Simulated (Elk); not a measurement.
Sm: computed DOS

Space group P6_3/mmc (No. 194). a = 3.644 Å, b = 3.644 Å, c = 5.876 Å, α = 90.00°, β = 90.00°, γ = 120.00°
```json
{"atom": "Sm", "site": "2c", "symmetry": "-6m2", "x": "0.3333", "y": "0.6667", "z": "0.2500"}
```

The runs use the primitive cell with vectors (3.644, 0.000, 0.000), (-1.822, 3.156, 0.000), (0.000, 0.000, 5.876) Å, to which the k mesh refers.

The structure is hexagonal, space group P6_3/mmc (No. 194). The conventional cell has a = 3.644 Å, b = 3.644 Å, c = 5.876 Å, α = 90.00°, β = 90.00°, γ = 120.00°. Around Sm (site symmetry -6m2) lie 12 Sm at 3.61 to 3.64 Å.

The cell is COD entry 1540991, as deposited and not checked against the literature; nothing was relaxed.

Where the f shell is localised, expect the real compound to differ from this run without U.

Runs of this kind can end on a higher state of the open shell or of the magnetic order, so this needn't be the ground state of the method.

Spin–orbit coupling is left out, though it moves levels of the heavy atoms by tenths of an eV or more.

Computed with DFT, PBE, all-electron APW+lo, Dirac cores, scalar-relativistic bands in Elk 11.2.3 with local patches.

Sampling and basis: a Γ-centred 9×9×5 k mesh, Fermi–Dirac smearing of 0.0816 eV, R·Kmax = 8 on the mean sphere radius, lmax = 10, spin-polarised from start moments Sm1 up, Sm2 up, ending with a cell moment of 13.53 μB; no run of a second program bears this one out, and levels, gaps and moments can depend on Elk's basis and start.

States per eV and cell, averaged over 0.4 eV, from -4.8 to 2.4 eV, with energies (bin centres) from the Fermi level; empty bins are left out. The partial columns, the largest 4 alone, are parts inside the muffin-tin spheres by angular momentum, or the part between the spheres (interstitial), summed over atoms of an element and both spins.

```
E (eV)  spin-up  spin-down   Sm f  interstitial  Sm d  Sm p
  -4.7     0.00       0.00   0.00          0.00  0.00  0.00
  -4.3     0.04       0.00   0.00          0.03  0.00  0.00
  -3.9     0.09       0.00   0.00          0.07  0.00  0.00
  -3.5     0.15       0.00   0.00          0.11  0.00  0.01
  -3.1     0.21       0.01   0.00          0.15  0.01  0.01
  -2.7     0.28       0.05   0.00          0.23  0.02  0.01
  -2.3     0.53       0.09   0.00          0.42  0.07  0.02
  -2.0     0.97       0.15   0.02          0.72  0.20  0.04
  -1.6     1.37       0.21   0.08          0.95  0.36  0.05
  -1.2     1.41       0.29   0.18          0.94  0.41  0.05
  -0.8     5.03       0.61   3.52          1.33  0.60  0.08
  -0.4    18.34       1.05  16.30          2.03  0.80  0.14
   0.0    13.32       1.39  12.20          1.57  0.70  0.12
   0.4     3.25       1.18   2.12          1.29  0.84  0.11
   0.7     1.42       1.01   0.49          1.05  0.76  0.10
   1.1     1.52       1.45   0.28          1.39  1.14  0.13
   1.5     2.25       1.88   0.35          1.91  1.63  0.20
   1.9     1.91       1.17   0.27          1.38  1.26  0.15
   2.3     1.65       2.06   0.51          1.52  1.51  0.15
```

Which of the resolved shells contributes most within 0.3 eV of the Fermi level?

Sm f, with 79 % of all states there; Sm d follows with 6 %.

Where is the centre of the filled Sm f states between -15 eV and the top of the filled states?

-0.37 eV from the Fermi level.

Run time: the Elk run behind this (2 atoms in its input) needed 4.3 min of wall time on one thread of Arm Neoverse V1. Launch command: `OMP_NUM_THREADS=1 elk`. The host was shared with other jobs, which can slow a run.
